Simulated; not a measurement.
**CsBr: a tetragonal deformation path**

An exercise on one series of results from a longer session: the logs are not shown, and one member is left open.

The COD entry's cell or inner coordinates are ideal or old and differ from later refinements, so a difference from it is no clean test against experiment.

Program: an electronic-structure code. Level of theory: DFT r2SCAN, scalar-relativistic, plane waves, PAW. These are calculated values, not measurements.

## The starting structure

The structure is cubic, space group Pm-3m (No. 221). Conventional cell: a = 4.286 Å, b = 4.286 Å, c = 4.286 Å, α = 90.00°, β = 90.00°, γ = 90.00°. Around Cs (site symmetry m-3m) lie 8 Br at 3.71 Å. Br (site symmetry m-3m) is surrounded by 8 Cs at 3.71 Å.

Structure file:

```cif
data_structure
_symmetry_space_group_name_H-M 'P 1'
_symmetry_Int_Tables_number 1
_cell_length_a 4.2860
_cell_length_b 4.2860
_cell_length_c 4.2860
_cell_angle_alpha 90.000
_cell_angle_beta 90.000
_cell_angle_gamma 90.000
_cell_volume 78.73
loop_
_atom_site_label
_atom_site_type_symbol
_atom_site_fract_x
_atom_site_fract_y
_atom_site_fract_z
_atom_site_occupancy
Cs1 Cs 0.00000 0.00000 0.00000 1
Br1 Br 0.50000 0.50000 0.50000 1
```

No relaxation comes first: the listed cell is the starting point.

The first run:

At fixed volume and fractional coordinates, lengths along (0.000, 0.000, 1.000) are scaled against those across it; ρ is that ratio over its starting value.

Contents of input.yaml:

```yaml
crystal:
  lattice:
    - [4.811114529, 0.0, 0.0]
    - [0.0, 4.811114529, 0.0]
    - [0.0, 0.0, 3.401457972]
  atoms:
    - { symbol: Cs, position: [0.0, 0.0, 0.0] }
    - { symbol: Br, position: [0.5, 0.5, 0.5] }
basis:
  ecutwfc: 500
kpoints:
  mp_grid: { grid: [6, 6, 6] }
hamiltonian:
  xc: r2scan
scf:
  occupations: { method: gaussian, width: 0.05 }
output:
  forces: true
  stress: true
  eigenvalues: true
```

Started as:

```
> dft run input.yaml --threads 1 --pin off --max-ram 1228MiB --backend cpu --events-out ev --progress --plain --runs-dir out
```

Among the steps run: At ρ = 0.707; ρ = 1.414; ρ = 0.850; Point ρ = 1.200; At ρ = 0.780; At ρ = 1.300.

One of the session's tables, all rows but one given; the rest of the session is left out.

Collected from the runs (energy zero: the undisturbed cell):

| ρ | ΔE (meV/atom) | pressure (GPa) | gap on the mesh (eV) |
| --- | --- | --- | --- |
| 0.707 | 314.4 | 1.6 | 2.93 |
| 0.780 | 140.2 | 0.7 | 3.87 |
| 0.850 | ? | ? | ? |
| 1.000 | 0.0 | 0.4 | 5.30 |
| 1.200 | 64.3 | 0.3 | 4.35 |
| 1.300 | 139.0 | 0.2 | 3.78 |
| 1.414 | 257.0 | 0.2 | 3.05 |

Estimate the missing values for ρ = 0.850.

Worked estimate for «ΔE (meV/atom)». A straight line through the neighbours (0.780, 140.2) and (1.000, 0.0) gives 140.2 + (0.0 − 140.2) × (0.850 − 0.780) / (1.000 − 0.780) = 95.6; a parabola fitted to 4 rows on both sides gives 79.2.

The run gave: ΔE (meV/atom): 54.6; pressure (GPa): 0.5; gap on the mesh (eV): 4.51. In «ΔE (meV/atom)» the line misses by +41.0 and the parabola by +24.6.

Cost: 6 of the runs behind this (r2SCAN single point; inputs of 2 atoms) took 11 to 13 s of wall time each (median 12 s), on one thread of Arm Neoverse N1. The hosts were shared, so the times are rough. The program was a development build.
